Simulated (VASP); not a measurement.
A calculation with VASP 6.6.1 of TaSe2 (ASE script, structure from a POSCAR):

The input run.py:

```python
from ase.calculators.vasp import Vasp
from ase.dft.bandgap import bandgap
from ase.io import read

atoms = read('POSCAR')
calc = Vasp(
    directory='calc',
    xc='lda',
    pp='LDA',
    setups='recommended',
    prec='Accurate',
    encut=520,
    ediff=1e-06,
    ismear=0,
    sigma=0.02,
    lreal=False,
    lasph=True,
    nelm=60,
    algo='Normal',
    isif=2,
    lwave=False,
    lcharg=True,
    lelf=True,
    lvhar=True,
    kpts=[9, 9, 2],
    gamma=True,
)
atoms.calc = calc

print('energy (eV):', atoms.get_potential_energy())
print('free energy (eV):', atoms.get_potential_energy(force_consistent=True))
print('forces (eV/A):')
print(atoms.get_forces())
print('stress (eV/A^3, Voigt):', atoms.get_stress())
print('Fermi level (eV):', calc.get_fermi_level())
gap, top, bottom = bandgap(calc)
print('band gap (eV):', gap, 'from (spin, k, band)', top, 'to', bottom)
```

File POSCAR:

```
TaSe2
1.0
    3.4300000000      0.0000000000      0.0000000000
   -1.7150000000      2.9704671350      0.0000000000
    0.0000000000      0.0000000000     12.7100000000
Ta Se
2 4
Direct
    0.0000000000      0.0000000000      0.7500000000
    0.0000000000      0.0000000000      0.2500000000
    0.6666666667      0.3333333333      0.8820000000
    0.3333333333      0.6666666667      0.3820000000
    0.6666666667      0.3333333333      0.6180000000
    0.3333333333      0.6666666667      0.1180000000
```

Potentials or basis: VASP PAW LDA potentials, release 64 (Ta_pv, Se).

Command:

```sh
$ python run.py
```

Write the same calculation in another form: native input, structure from a POSCAR.

As run:

The input INCAR:

```
SYSTEM = TaSe2
PREC = Accurate
ENCUT = 520
EDIFF = 1E-6
ISMEAR = 0
SIGMA = 0.02
LREAL = .FALSE.
LASPH = .TRUE.
NELM = 60
ALGO = Fast
ISIF = 2
LWAVE = .FALSE.
LCHARG = .TRUE.
LELF = .TRUE.
LVHAR = .TRUE.
```

KPOINTS

```
Automatic mesh
0
G
  9 9 2
  0 0 0
```

POSCAR

```
TaSe2
1.0
    3.4300000000      0.0000000000      0.0000000000
   -1.7150000000      2.9704671350      0.0000000000
    0.0000000000      0.0000000000     12.7100000000
Ta Se
2 4
Cartesian
    0.0000000000      0.0000000000      9.5325000000
    0.0000000000      0.0000000000      3.1775000000
    1.7150000002      0.9901557116     11.2102200000
   -0.0000000002      1.9803114234      4.8552200000
    1.7150000002      0.9901557116      7.8547800000
   -0.0000000002      1.9803114234      1.4997800000
```

Potentials or basis: VASP PAW LDA potentials, release 64 (Ta_pv, Se).

Run with:

```bash
$ cat potpaw_LDA.64/Ta_pv/POTCAR potpaw_LDA.64/Se/POTCAR > POTCAR
$ mpirun -np 1 vasp_std > vasp.out
```

Both were run:

|  | ASE script, structure from a POSCAR | native input, structure from a POSCAR |
| --- | --- | --- |
| Pressure | -3.5 GPa | -3.5 GPa |
| Largest force | 0.340 eV/Å | 0.340 eV/Å |
| Band gap on the k mesh | none (metal or under the smearing width) | none (metal or under the smearing width) |

Keys that steer only the numerical path or the files written may differ.

Cost: of two timed runs behind this (LDA single point; inputs of 6 atoms), the shorter took 75 s of wall time and the longer 91 s, on one MPI rank of Intel Xeon Platinum 8488C (Sapphire Rapids). The hosts were shared with other jobs, which can slow a run.
